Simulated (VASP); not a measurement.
A run of VASP 6.6.1 is set up as follows.

INCAR

```
PREC     = Accurate       # precision mode
ENCUT    = 450            # plane-wave cutoff, eV
EDIFF    = 1E-6           # SCF threshold, eV
ISMEAR   = 0              # smearing method
SIGMA    = 0.02           # smearing width, eV
LREAL    = False          # projectors in reciprocal space
LASPH    = True           # aspherical terms in the spheres
NELM     = 80             # most SCF steps
ALGO     = Normal         # electronic algorithm
ISIF     = 2              # what is computed and relaxed
LWAVE    = False          # write WAVECAR
LCHARG   = False          # write CHGCAR
GGA      = PE             # functional
NBANDS   = 16             # bands
```

Contents of KPOINTS:

```
regular mesh
0
Gamma
  4 4 3
```

File POSCAR:

```
TaS
1.0
    3.2808899246      0.0000000000      0.0000000000
   -1.6404449623      2.8413340218      0.0000000000
    0.0000000000      0.0000000000      3.3327070000
Ta S
1 1
Direct
    0.6666666667      0.3333333333      0.0000000000
    0.0000000000      0.0000000000      0.5000000000
```

Potentials or basis: VASP PAW PBE potentials, release 64 (Ta_sv_GW, S_GW).

The run is started by

```bash
$ cat potpaw_PBE.64/Ta_sv_GW/POTCAR potpaw_PBE.64/S_GW/POTCAR > POTCAR
$ mpirun -np 1 vasp_std > vasp.out
```

Estimate the pressure.

-0.1 GPa.

What does it give for the band gap on the k mesh?

None (metal or under the smearing width).

Stress tensor (GPa, compression positive):
```
-0.41  0.00  0.00
 0.00 -0.41  0.00
 0.00  0.00  0.44
```

Caveat: the k mesh is coarse (spacing up to 0.63 Å⁻¹), so the values aren't converged. Spin-orbit coupling is left out, which matters for the levels of Ta.

The PBE single point behind this (2 atoms in its input) needed 4.9 s of wall time on one MPI rank of AMD EPYC 9R45 (Zen 5). The host was shared with other jobs, which can slow a run.
